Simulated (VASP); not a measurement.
## MnI2 in VASP: the effect of field v per ang

MnI2, a slab with vacuum:

```xyz
6
Lattice="4.1600 0.0000 0.0000 -2.0800 3.6027 0.0000 0.0000 0.0000 25.2300" Properties=species:S:1:pos:R:3 pbc="T T T"
I     2.0800    1.2009    7.5000
I     0.0000    2.4018   10.9100
I     2.0800    1.2009   14.3200
I     0.0000    2.4018   17.7300
Mn    0.0000    0.0000    9.2050
Mn    0.0000    0.0000   16.0250
```

Alike in all runs:

| Quantity | Value |
| --- | --- |
| Program | VASP 6.6.1 |
| Task | work function |
| Functional | PBE |
| Potentials or basis | VASP PAW PBE potentials, release 64 (I, Mn_pv) |
| Cutoff | 520 eV |
| k mesh | 7 × 7 × 1 |
| Occupations | fermi-dirac, width 0.05 eV |
| Spin | collinear spin, ferromagnetic start |
| Starting moments | [0.0, 0.0, 0.0, 0.0, 4.0, 4.0] μB |

```csv
field v per ang,gap on the mesh (eV),largest force (eV/Å)
-0.3,0.80,0.43
-0.1,1.08,0.40
0,?,?
0.1,1.08,0.40
0.3,0.80,0.43
```

Q: What does the run with field v per ang 0 give?

A: gap on the mesh 1.19 eV; largest force 0.38 eV/Å.

Worked out: A parabola through the other rows of the gap on the mesh, of slope 1.11e-15 eV per unit of field v per ang there, gives 1.12 eV, against the run's 1.19. A parabola through the other rows of the largest force, of slope 3.93e-16 eV/Å per unit of field v per ang there, gives 0.40 eV/Å, against the run's 0.38.

Caveats: spin-orbit coupling is left out, which moves the levels of the heavy elements; the cell's inner coordinates are idealised or old, which leaves forces on the atoms.

A k mesh can miss the band edges.

Timing: 5 timed runs behind this took 7 to 17 min of wall time each (median 8.1 min), on one MPI rank of Intel Xeon 6975P-C (Granite Rapids). Launch command: `mpirun -np 1 vasp_std > vasp.out`. The hosts were shared with other jobs, which can slow a run.
